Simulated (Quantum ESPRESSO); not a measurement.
**GaAs under changes of volume**

One of the cells (19.890 Å³/atom); the others are scaled copies at fixed shape and fractional positions:

```
CELL_PARAMETERS angstrom
2.67506 0.00000 0.00000
0.00000 5.26948 0.00000
0.00000 0.00000 2.82210
ATOMIC_POSITIONS crystal
As 0.00000 0.00000 0.00061
Ga 0.00000 0.50000 0.64939
```

Measurements of this composition are mostly on another form, of space group No. 216.

* Program: Quantum ESPRESSO 7.5
* Functional: PBEsol
* Potentials or basis: GBRV 1.5 PBEsol
* Cutoff: 762 eV
* Density cutoff: 6095 eV
* k mesh: 10 × 5 × 9
* Occupations: fermi-dirac, width 0.05 eV
* Spin: no spin polarisation

| volume (Å³/atom) | energy over the lowest point (meV/atom) | pressure (GPa) |
| --- | --- | --- |
| 18.697 | 0.00 | 0.7 |
| 19.095 | 0.02 | -0.8 |
| 19.493 | 3.59 | -2.2 |
| 19.890 | ? | ? |
| 20.288 | 19.88 | -4.5 |
| 20.686 | 31.99 | -5.4 |
| 21.084 | 46.38 | -6.3 |

Question: What does the run at 19.890 Å³/atom give?

Answer: Energy over the lowest point 10.32 meV/atom; pressure -3.4 GPa.

Worked out: A Birch-Murnaghan fit of order 3 (a polynomial in V^(-2/3)) to the other rows has its minimum at 18.89 Å³/atom with B0 = V·E''(V) = 72 GPa and B' = 4.3 at fixed shape and positions, which overstates the stiffness. It gives 10.31 meV/atom at 19.890 Å³/atom, against the run's 10.32, and -dE/dV = -3.3 GPa, against -3.4.

Energies are extrapolated to zero smearing.

Run times: 7 timed runs behind this (PBEsol single point; inputs of 2 atoms) took 23 to 29 s of wall time each (median 26 s), on 2 MPI ranks of Intel Xeon Platinum 8488C (Sapphire Rapids). Launch command: `OMP_NUM_THREADS=1 mpirun -n 2 pw.x -nk 2 -in pw.in > pw.out`. The hosts were shared with other jobs, which can slow a run.
